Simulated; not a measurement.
Runs of the program on HfBe2. It takes space group P6/mmm (No. 191, hexagonal). The conventional cell has a = 3.780 Å, b = 3.780 Å, c = 3.170 Å, α = 90.00°, β = 90.00°, γ = 120.00°. Around Hf (site symmetry 6/mmm) lie 12 Be at 2.70 Å. Be (site symmetry -6m2) has 3 Be at 2.18 Å as nearest neighbours. The cell comes from a database or a generator and needn't be the stable form of this composition.

| level | gap on the mesh (eV) | pressure (GPa) | relaxed volume (Å³/atom) |
| --- | --- | --- | --- |
| PBEsol | none | 0.0 | 12.84 |
| PBEsol+D4 | none | 0.0 | 12.74 |
| PBEsol+D3(BJ) | none | 0.0 | (a) |
| PBEsol+D3(BJ)-ATM | none | 0.0 | 12.47 |

Alike in all rows: task relaxation of cell and atoms; potentials or basis built-in PAW; no spin polarisation; cell relaxed; k mesh 8 × 8 × 8; cutoff (eV) 420; smearing fermi-dirac 0.05 eV.

Problem. Estimate the missing entries.

Solution. (a) 12.40.

Caveats: the plane-wave basis is chosen anew once the cell has moved, so the energies of steps on either side of that aren't comparable; the PAW data sets come from PBE, with cores solved anew for the run's functional, which leaves a small shift of forces and pressure; pairwise dispersion overbinds metals, which lowers pressure and volume (some runs).

A k mesh can miss the band edges, and the runs leave out spin-orbit coupling on Hf.

A gap of «none» marks a metal or a gap under the smearing width.

Timing: 4 timed runs behind this (inputs of 3 atoms) needed 2.5 to 3.5 s of wall time each, on 2 threads of AMD EPYC 9R45 (Zen 5). Among them: PBEsol cell relaxation, 2.5 s; PBEsol+D3(BJ) cell relaxation, 2.8 s; PBEsol+D4 cell relaxation, 3.4 s. The times give a sense of scale, and aren't a controlled comparison. The hosts were shared, so the times are rough. The program was a development build.
